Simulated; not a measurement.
Here is a calculation.

The input input.yaml:

```yaml
crystal:
  lattice:
    - [2.4153734936, 0.0, 0.0]
    - [1.2012560615, 2.3586740141, 0.0]
    - [0.0072576999, -0.0001609533, 4.2730867543]
  atoms:
    - { symbol: Fe, position: [0.13699537, 0.22948466, 0.2499991] }
    - { symbol: Fe, position: [0.86300463, 0.77051534, 0.7500009] }
hamiltonian:
  xc: pbesol
  pseudopotentials: { kind: paw }
kpoints:
  mp_grid: { grid: [12, 11, 6] }
scf:
  occupations: { method: fermi_dirac, width: 0.05 }
output:
  forces: true
  stress: true
  eigenvalues: true
```

Potentials or basis: built-in PAW.

Command:

```console
$ dft run input.yaml --threads 2 --pin off --max-ram 5632MiB --backend cpu --events-out ev --progress --plain --runs-dir out
```

Q: Estimate the largest force.

A: 0.476 eV/Å.

Q: Estimate the band gap on the k mesh.

A: None (metal or under the smearing width).

Q: What does it give for the pressure?

A: -39.4 GPa.

Forces on the atoms (eV/Å):
```
Fe  -0.037 -0.474  0.000
Fe   0.037  0.474  0.000
```

Caveat: the pressure on the cell as given is tens of GPa; the run has no spin polarisation; the PAW data sets come from PBE, with cores solved anew for the run's functional, which leaves a small shift of forces and pressure. Spin polarisation is off, so any magnetic state and its effect on volume and gap are missing.

The PBEsol single point behind this (2 atoms in its input) took 4.3 s on 2 threads of Arm Neoverse V2, with a peak memory of 0.43 GiB. The host was shared with other jobs. The program was a development build.
